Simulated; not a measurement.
The system is YSi.

```
CELL_PARAMETERS angstrom
2.14330 -5.28377 0.00000
2.14330 5.28377 0.00000
0.00000 0.00000 3.83365
ATOMIC_POSITIONS crystal
Y 0.85937 0.14063 0.25000
Y 0.14063 0.85937 0.75000
Si 0.57552 0.42448 0.25000
Si 0.42448 0.57552 0.75000
```

The cell is a database's computed one.

Base run:

```yaml
Program: an electronic-structure code
Functional: LDA
Potentials_or_basis: built-in PAW
Cutoff: "420 eV (not typed: the program's choice for these potentials)"
k_mesh: 7 × 7 × 7
Occupations: fermi-dirac, width 0.05 eV
Spin: no spin polarisation
```

Its results: band gap on the k mesh none (metal or under the smearing width); pressure -4.8 GPa; largest force 0.098 eV/Å.

Problem. After a change of settings the same cell gave: band gap on the k mesh none (metal or under the smearing width); pressure -2.7 GPa; largest force 0.069 eV/Å. Which change was it?
A. spin from no spin polarisation to spin-orbit coupling, no magnetisation; potential files from those of the base run to others of the same set
B. functional from LDA to r2SCAN; cutoff from 420 eV (not typed: the program's choice for these potentials) to 500 eV (not typed: the program's choice for these potentials); spin from no spin polarisation to spin-orbit coupling, no magnetisation; potential files from those of the base run to others of the same set
C. functional from LDA to PBEsol
D. functional from LDA to PBEsol; hubbard terms from none to Y d U = 8 eV; hubbard projectors from none to ortho-atomic (the default)

Solution. C.

PBEsol binds less tightly than LDA, so the same cell stands under more pressure.

Caveats: the PAW data sets come from PBE, with cores solved anew for the run's functional, which leaves a small shift of forces and pressure.

Runs at the PBE level aren't shown here.

Run times: 5 timed runs behind this (inputs of 4 atoms) needed 18 s to 3.5 min of wall time each (median 23 s), on 2 threads of AMD EPYC (Zen 3) or Intel Xeon at 2.5 GHz (Skylake/Cascade Lake). Among them: PBEsol+U band structure, 23 s; LDA band structure with spin-orbit coupling, 2.7 min; r2SCAN band structure with spin-orbit coupling, 3.5 min. Each time covers all that its run computed. The hosts were shared with other jobs. The program was a development build.
